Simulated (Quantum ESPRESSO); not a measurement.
Crystal: ZrSeS.

```
Zr Se S
1.0
     3.75002    0.00000    0.00000
    -1.87501    3.24762    0.00000
     0.00000    0.00000    6.23482
Zr Se S
1 1 1
Direct
  0.00000 0.00000 0.01251
  0.66667 0.33333 0.75338
  0.33333 0.66667 0.23411
```

The cell comes from a database or a generator and needn't be the stable form of this composition.

```yaml
Program: Quantum ESPRESSO 7.5
Task: single point
Functional: PBE
Potentials_or_basis: SSSP 1.3 efficiency PBE
Cutoff: 748 eV
Density_cutoff: 5987 eV
k_mesh: 8 × 8 × 5
Occupations: fermi-dirac, width 0.05 eV
Spin: no spin polarisation
```

On this cell: pressure 0.5 GPa; largest force 0.131 eV/Å; band gap on the k mesh 0.71 eV, indirect (least direct gap 1.27 eV).

The same run follows on a disturbed copy (atoms moved at random, drawn with an rms of 0.05 Å):

```
Zr Se S
1.0
     3.75002    0.00000    0.00000
    -1.87501    3.24762    0.00000
     0.00000    0.00000    6.23482
Zr Se S
1 1 1
Direct
  0.99001 0.97891 0.01503
  0.66344 0.33596 0.75687
  0.34047 0.66314 0.23098
```

What changes?

The energy moves by +6.5 meV/atom; pressure 1.6 GPa; largest force 0.426 eV/Å; band gap on the k mesh 0.73 eV, indirect (least direct gap 1.28 eV).

Forces in eV/Å, atoms in the order of the input:
```
Zr   0.093  0.226 -0.061
Se   0.136 -0.146 -0.289
S   -0.228 -0.080  0.350
```

Stress tensor (GPa, compression positive):
```
 1.08  0.41 -1.09
 0.41  1.01  0.26
-1.09  0.26  2.64
```

Caveats: an odd mesh through Γ misses points on the zone boundary, where band edges often lie; this functional lacks dispersion, which binds the layers, so the pressure and a relaxed spacing across them are unreliable (some runs).

Of two timed runs behind this (PBE single point; inputs of 3 atoms), the shorter took 86 s of wall time and the longer 4.4 min, on one thread of Arm Neoverse V1. Launch command: `OMP_NUM_THREADS=1 pw.x -in pw.in > pw.out`. The hosts were shared, so the times are rough.
